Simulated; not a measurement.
Write a Python script for the program's Python interface that makes a comparison of functionals at one structure of ZrZnN2, space group P3m1. Settings (first run): PBEsol, PAW, cutoff 380 eV, 6×6×3 k-points, fixed occupations. The script varies functional: pbesol, rpbe, r2scan, revpbe, lda.

`zrznn2.cif`
```cif
data_ZrZnN2
_cell_length_a 3.281255
_cell_length_b 3.281255
_cell_length_c 5.282273
_cell_angle_alpha 90.00000
_cell_angle_beta 90.00000
_cell_angle_gamma 120.00000
_symmetry_space_group_name_H-M 'P 1'
_symmetry_Int_Tables_number 1
loop_
_symmetry_equiv_pos_as_xyz
'x, y, z'
loop_
_atom_site_label
_atom_site_type_symbol
_atom_site_fract_x
_atom_site_fract_y
_atom_site_fract_z
Zr1 Zr    0.000000    0.000000    0.002131
Zn2 Zn    0.666667    0.333333    0.450028
N3 N    0.333333    0.666667    0.260487
N4 N    0.666667    0.333333    0.817324
```

`zrznn2.py`
```python
import dft as az
from ase.io import read
from tabulate import tabulate

atoms = read("zrznn2.cif")
zrznn2 = az.Crystal.from_ase(atoms)

model = (
    zrznn2.calculation()
    .basis(380)
    .accuracy("medium")
    .kpoints(mesh=(6, 6, 3), center="gamma")
    .occupations(az.OccupationsMethod.FIXED)
    .scf(tolerance=1e-09)
    .stress()
    .band_table()
)

rows = []
for value in ["pbesol", "rpbe", "r2scan", "revpbe", "lda"]:
    r = model.functional(value).run().report
    rows.append((value, r["free_energy_ev"] / len(r["lattice"]["sites"]), r["n_iterations"], sum(r["stress_gpa"][i][i] for i in range(3)) / 3, r["gap_by_band_count_ev"], r["n_kpoints"]))

print(tabulate(rows, headers=["functional", "F/atom (eV)", "iterations", "P (GPa)", "gap by band count (eV)", "k-points"], floatfmt=".4f", tablefmt="github"))
```

`python zrznn2.py` gives:
```text
DeckWarning: the atoms were moved onto the symmetric positions of the space group found under crystal.symmetry.tolerance 1.0e-5 (fractional; no operation is sought that the atoms, as they stand in a round, miss by more than twice it, and no atom is moved by [...]
DeckWarning: basis.ecutwfc = 380 eV is below the records' recommended 420 eV, and the density's cutoff is lower with it unless basis.ecutrho_ratio is high enough to keep the records' density cutoff: compare with a run at a higher cutoff
DeckWarning: output.stress: scf.convergence.dr2_threshold = 1e-9 eV is looser than the 4e-10 eV advised for a printed stress (1e-10 eV for each atom of the cell: 4). What an SCF threshold leaves in a stress goes as its square root, and in the free energy as [...]
DeckWarning: basis.ecutwfc = 380 eV is below the records' recommended 500 eV, and the density's cutoff is lower with it unless basis.ecutrho_ratio is high enough to keep the records' density cutoff: compare with a run at a higher cutoff
| functional   |   F/atom (eV) |   iterations |   P (GPa) |   gap by band count (eV) |   k-points |
|--------------|---------------|--------------|-----------|--------------------------|------------|
| pbesol       |    -2042.6269 |           10 |   -3.7513 |                   2.0612 |         17 |
| rpbe         |    -2072.3909 |            9 |    6.3821 |                   2.1474 |         17 |
| r2scan       |    -2073.6904 |           11 |   -0.4488 |                   2.4800 |         17 |
| revpbe       |    -2071.3093 |            9 |    5.3215 |                   2.1383 |         17 |
| lda          |    -2018.8899 |            9 |   -8.4868 |                   2.0434 |         17 |
```
(Warnings from the package without file and line, shortened.)

Caveats:
- The cutoff lies under the one recommended for these potentials.
- No spin polarisation was allowed.
- Along an axis with an odd division the mesh misses the point at one half; a gap read on a finite mesh is an upper bound on this functional's gap.
- Semilocal gaps usually lie well under measured ones.
- Under the recommended cutoff a pressure can be off by several GPa, even in sign.
- Pressure is positive in compression.
- This cell is a computed structure, which may not be the phase found in nature.
- Levels are Kohn-Sham eigenvalues on this mesh, without spin-orbit coupling.
- Total energies of different functionals can't be compared; pressures, moments and gaps at this one structure can.
- Cost: of the order of 7 core-seconds.

(Lines on the test bed's own set-up are left out of the output.)
